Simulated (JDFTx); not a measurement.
# TaC under changes of volume

One of the cells (10.985 Å³/atom); the others are scaled copies at fixed shape and fractional positions:

```xyz
2
Lattice="0.0000 2.2230 2.2230 2.2230 0.0000 2.2230 2.2230 2.2230 0.0000" Properties=species:S:1:pos:R:3 pbc="T T T"
Ta    0.0000    0.0000    0.0000
C     2.2230    2.2230    2.2230
```

- Program: JDFTx 1.7.0 (patched build)
- Functional: LDA
- Potentials or basis: PseudoDojo-SR-LDA-0.4.1-standard
- Cutoff: 1116 eV
- Density cutoff: 8925 eV
- k mesh: 10 × 10 × 10
- Occupations: fermi-dirac, width 0.05 eV
- Spin: no spin polarisation

```tsv
volume (Å³/atom)	energy over the lowest point (meV/atom)	pressure (GPa)
10.326	?	?
10.546	1.65	5.0
10.766	0.00	-2.5
10.985	8.14	-9.3
11.205	25.09	-15.4
11.425	49.96	-20.9
11.645	81.95	-25.8
```

Question: What does the run at 10.326 Å³/atom give?

Answer: Energy over the lowest point 14.20 meV/atom; pressure 13.4 GPa.

Worked out: A Birch-Murnaghan fit of order 3 (a polynomial in V^(-2/3)) to the other rows has its minimum at 10.69 Å³/atom with B0 = V·E''(V) = 360 GPa and B' = 4.3. It gives 14.23 meV/atom at 10.326 Å³/atom, against the run's 14.20, and -dE/dV = 13.5 GPa, against 13.4.

Energies are extrapolated to zero smearing.

Timing: 7 timed runs behind this (LDA equation of state; inputs of 2 atoms) took 40 to 43 s of wall time each (median 42 s), on one thread of Arm Neoverse V2. Launch command: `jdftx -c 1 -i TaC.in -o TaC.out`. The hosts were shared, so the times are rough.
